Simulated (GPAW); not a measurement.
WO3:

```
W O
1.0
     3.80620    0.00000    0.00000
     0.00000    3.80620    0.00000
     0.00000    0.00000    3.80620
W O
1 3
Direct
  0.00000 0.00000 0.00000
  0.50000 0.00000 0.00000
  0.00000 0.50000 0.00000
  0.00000 0.00000 0.50000
```

The cell comes from a database or a generator and needn't be the stable form of this composition.

Base run:

* Program: GPAW 26.7.0
* Functional: PBE
* Potentials or basis: GPAW PAW data sets (gpaw-data 1.2.1)
* Cutoff: 600 eV
* Basis: pw
* k mesh: 6 × 6 × 6
* Occupations: fermi-dirac, width 0.001 eV
* Spin: no spin polarisation
* Hubbard terms: W d U = 6.0 eV

Its results: band gap on the k mesh 1.35 eV, indirect (least direct gap 2.48 eV); electronic dielectric tensor (diagonal) 5.83.

The run is repeated on the same cell with these changes: hubbard terms from W d U = 6.0 eV to W d U = 4.0 eV. What comes out?

Band gap on the k mesh 1.05 eV, indirect (least direct gap 2.14 eV); electronic dielectric tensor (diagonal) 6.44.

Caveats: the long-wavelength limit can be off by several per cent where d states take part; response on these states lacks terms of the Hamiltonian; spin-orbit coupling is left out, which moves the levels of the heavy elements; an odd mesh through Γ misses points on the zone boundary, where band edges often lie.

Time and hardware: two timed runs behind this (inputs of 4 atoms) needed 3.2 min of wall time each, on one thread of Arm Neoverse V1. The hosts were shared, so the times are rough.
